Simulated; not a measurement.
Input and command of a calculation (plane waves; scalar-relativistic PAW potentials unless the input names others):

```yaml
crystal:
  lattice:
    - [4.35586062, 0.0, 0.0]
    - [0.0, 4.3586568282, 0.0]
    - [0.0, 0.0, 24.7142202058]
  atoms:
    - { symbol: Al, position: [0.5, 0.0, 0.2992698154] }
    - { symbol: Al, position: [0.0, 0.5, 0.2993025994] }
    - { symbol: Al, position: [0.0, 0.0, 0.3633003672] }
    - { symbol: La, position: [0.5, 0.5, 0.4198851076] }
    - { symbol: Al, position: [0.0, 0.0, 0.4688298663] }
    - { symbol: Al, position: [0.0, 0.5, 0.5316702983] }
    - { symbol: Al, position: [0.5, 0.0, 0.5317063521] }
    - { symbol: Al, position: [0.5, 0.5, 0.5965024699] }
    - { symbol: La, position: [0.0, 0.0, 0.6405182227] }
    - { symbol: Al, position: [0.5, 0.5, 0.7030272198] }
basis:
  ecutwfc: 420
kpoints:
  mp_grid: { grid: [5, 5, 1] }
hamiltonian:
  xc: pbe
scf:
  occupations: { method: gaussian, width: 0.1 }
output:
  forces: true
  eigenvalues: true
efield:
  axis: 3
  dipole_correction: true
  ramp_width: 0.04
```

```bash
dft run input.yaml --threads 2 --pin off --max-ram 5632MiB --backend cpu --events-out ev --progress --plain --runs-dir out
```

Abridged log:
```
Basis set: ecut = 420 eV, 9191 PW (Γ), exchange–correlation on 60×60×360 points (8 copies of the dense FFT grid, shifted against one another)
Bands: 33, of which v1, the nominal top of the filled ones, is band 23 counted from 1 (22 counted from 0)
Symmetry: 4 space group operations
k-points: 9 of 25
SCF iter   1: F=—  HF=-16800.520948 eV  |F-HF|=—  |Δ(HF+E_count)|=         —  Δρ=1.68e-3  dr2=1.69e-1  ethr=1.77e-3  p=-0.001 e·Å  D=-3.39e-4 V/Å  ΔV_dip=0.01 eV  dr2_dipole=7.44e-2  V_vac-E_F(+/−)=4.37/4.36 eV  ⟨swp⟩=9.3  Hψ=1822  notcnv=0
efield: sawtooth ramp at fractional position 0.9811 (placed from the atoms, in the widest stretch of the axis that holds none; the zero of the levels goes with the place), width 0.0400; the density the first Hamiltonian is built on has a dipole p = -0.001 e·Å; the dipole correction subtracts the counter field D = -3.39e-4 V/Å, which shifts the + side's vacuum level by +0.01 eV against the − side's; the planar-averaged density in the ramp window peaks in size at 8.3e-5 e/Å³
SCF iter   2: F=—  HF=-16800.515387 eV  |F-HF|=—  |Δ(HF+E_count)|=   5.56e-3  Δρ=5.62e-4  dr2=6.71e-3  ethr=3.67e-4  p=0.007 e·Å  D=2.81e-3 V/Å  ΔV_dip=-0.07 eV  dr2_dipole=5.07e-4  V_vac-E_F(+/−)=4.44/4.50 eV  ⟨swp⟩=3.9  Hψ=472  notcnv=0  defer=32
SCF iter   3: F=—  HF=-16800.516139 eV  |F-HF|=—  |Δ(HF+E_count)|=   7.52e-4  Δρ=1.47e-4  dr2=2.76e-4  ethr=1.46e-5  p=0.009 e·Å  D=3.66e-3 V/Å  ΔV_dip=-0.09 eV  dr2_dipole=4.18e-5  V_vac-E_F(+/−)=4.41/4.50 eV  ⟨swp⟩=2.6  Hψ=497  notcnv=0  defer=32
SCF iter   4: F=—  HF=-16800.516183 eV  |F-HF|=—  |Δ(HF+E_count)|=   4.43e-5  Δρ=5.90e-5  dr2=5.60e-5  ethr=6.00e-7  p=0.010 e·Å  D=3.75e-3 V/Å  ΔV_dip=-0.09 eV  dr2_dipole=8.52e-6  V_vac-E_F(+/−)=4.41/4.50 eV  ⟨swp⟩=2.3  Hψ=433  notcnv=0  defer=32
SCF iter   5: F=—  HF=-16800.516417 eV  |F-HF|=—  |Δ(HF+E_count)|=   2.34e-4  Δρ=1.64e-5  dr2=4.57e-6  ethr=1.22e-7  p=0.010 e·Å  D=3.86e-3 V/Å  ΔV_dip=-0.10 eV  dr2_dipole=1.40e-6  V_vac-E_F(+/−)=4.41/4.50 eV  ⟨swp⟩=2.2  Hψ=486  notcnv=0  defer=30
SCF iter   6: F=—  HF=-16800.516417 eV  |F-HF|=—  |Δ(HF+E_count)|=   3.43e-7  Δρ=4.94e-6  dr2=1.10e-6  ethr=9.93e-9  p=0.010 e·Å  D=3.89e-3 V/Å  ΔV_dip=-0.10 eV  dr2_dipole=7.37e-8  V_vac-E_F(+/−)=4.41/4.50 eV  ⟨swp⟩=2.2  Hψ=449  notcnv=0  defer=30
SCF iter   7: F=-16800.516417 eV  HF=-16800.516417 eV  |F-HF|=7.71e-9  |Δ(HF+E_count)|=   1.72e-8  Δρ=1.64e-6  dr2=2.47e-8  ethr=2.17e-10  p=0.010 e·Å  D=3.89e-3 V/Å  ΔV_dip=-0.10 eV  dr2_dipole=6.96e-9  V_vac-E_F(+/−)=4.41/4.50 eV  ⟨swp⟩=20.9  Hψ=2133  notcnv=0
SCF 1 converged in 7 iterations: F = -16800.516417 eV  dr2 = 2.47e-8
SCF converged after 7 iterations
Free energy (F): -16800.516417 eV
Harris-Foulkes:  -16800.516417 eV  (|F-HF|=7.71e-9)
Internal energy: -16800.481338 eV  (E = F + TS)
E sigma→0 (E₀):  -16800.498878 eV
Entropy (-TS):   -0.035079 eV (-3.508 meV/atom)
Fermi energy:    1.519961 eV
Dipole field:    D = 0.003968 V/Å  (p = 0.010289 e·Å, saw-weighted, corrected)
Work function:   Φ+ = 4.4062 eV   Φ− = 4.5042 eV
Levels:          The Fermi level and band energies are counted from a zero that moves with the ramp; work functions are not
--- Forces (eV/Å), atoms counted from 1 ---
  atom   1  Al     0.00000000     0.00000000    -0.04507543
  atom   2  Al     0.00000000     0.00000000    -0.04459193
  atom   3  Al     0.00000000     0.00000000     0.10356312
  atom   4  La     0.00000000     0.00000000     0.14439883
  atom   5  Al     0.00000000     0.00000000     0.05543766
  atom   6  Al     0.00000000     0.00000000    -0.04025965
  atom   7  Al     0.00000000     0.00000000    -0.03733913
  atom   8  Al     0.00000000     0.00000000    -0.00755062
  atom   9  La     0.00000000     0.00000000    -0.16178897
  atom  10  Al     0.00000000     0.00000000     0.03321715
```

Apart from outputs and empty bands, the input differs from a reference run on usual settings in kpoints.mp_grid.grid: [8, 8, 1] → [5, 5, 1]. The reference, at the same geometry (not necessarily relaxed), gave largest force 0.003 eV/Å, no gap on the mesh. This run converged in 7 SCF iterations with an energy at zero smearing 4.30 meV/atom above the reference's, largest force 0.162 eV/Å, no gap on the mesh. Its k mesh is too loose for a converged result.

Spin-orbit coupling is left out, which matters for the bands of heavy elements. LaAl4 comes from a database of computed cells and wasn't matched to a measured crystal.

It took 8.4 s on 2 threads of Arm Neoverse V1, with other jobs on the host, peak memory 0.61 GiB.
